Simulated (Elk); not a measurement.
Al and the effect of the volume of the cell

```cif
data_structure
_symmetry_space_group_name_H-M 'Fm-3m'
_symmetry_Int_Tables_number 225
_cell_length_a 4.0496
_cell_length_b 4.0496
_cell_length_c 4.0496
_cell_angle_alpha 90.000
_cell_angle_beta 90.000
_cell_angle_gamma 90.000
_cell_volume 66.41
loop_
_atom_site_label
_atom_site_type_symbol
_atom_site_symmetry_multiplicity
_atom_site_Wyckoff_symbol
_atom_site_fract_x
_atom_site_fract_y
_atom_site_fract_z
_atom_site_occupancy
Al1 Al 4 a 0.00000 0.00000 0.00000 1
```

Kept alike: task band structure; functional PBEsol; k mesh 11 × 11 × 11; occupations fermi-dirac, width 0.05 eV; no spin polarisation. Program: Elk, all-electron APW+lo. The mesh is that of the run's cell of 1 atom. No spin-orbit coupling.

| volume of cell, f (times the cell shown) | free energy over the lowest row (meV/atom) |
| --- | --- |
| 0.85 | 86.67 |
| 0.9 | 27.02 |
| 0.95 | 0.73 |
| 1 | 0.00 |
| 1.05 | 18.76 |
| 1.1 | 52.12 |

The cell shown is the unstrained one; x, y and z are its Cartesian axes; atoms keep their fractions. For a metal such a mesh leaves the last digits unconverged.

The free energy is lowest at 1, and 86.67 meV an atom higher at 0.85.

Time and hardware: 6 timed runs behind this (PBEsol band structure) took 3.6 to 4 s of wall time each (median 3.9 s), on 2 threads of Arm Neoverse V2. Launch command: `OMP_NUM_THREADS=2 elk`. The hosts were shared, so the times are rough.
